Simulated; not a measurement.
The calculation used DFT r2SCAN, scalar-relativistic, plane waves, PAW. Settings: cutoff 500 eV, Γ-centred meshes no coarser than 0.19 Å⁻¹ for metals and 0.3 Å⁻¹ for insulators (2π included), Gaussian smearing.

All energies are static (0 K, no zero-point motion). The comparison covers the computed candidates alone. The k mesh leaves about 4 meV/atom of noise in metals. Spin–orbit coupling is left out. No run is spin-polarised.

16 distinct structures were compared, and 2 of them are shown here.

(1) Which of these relaxed structures of Ta is the lowest in energy?
A.

```
Ta
1.0
    -1.65233    1.65233    1.65233
     1.65233   -1.65233    1.65233
     1.65233    1.65233   -1.65233
Ta
1
Direct
  0.00000 0.00000 0.00000
```

B.

```
Ta
1.0
     5.28978    0.00000    0.00000
     0.00000    5.28978    0.00000
     0.00000    0.00000    5.28978
Ta
8
Direct
  0.50000 0.50000 0.50000
  0.00000 0.00000 0.00000
  0.25000 0.00000 0.50000
  0.50000 0.25000 0.00000
  0.50000 0.75000 0.00000
  0.75000 0.00000 0.50000
  0.00000 0.50000 0.75000
  0.00000 0.50000 0.25000
```

## Answers

(1) A. The Im-3m (No. 229) one; the other lies 17 meV/atom higher.

Time and hardware: 27 of the runs behind this (r2SCAN cell relaxation) took 5.5 s to 13 min of wall time each (median 99 s), on 1 to 4 threads of various AMD EPYC, Arm Neoverse and Intel Xeon processors (where recorded). Some hosts were shared with other jobs. The program was a development build.
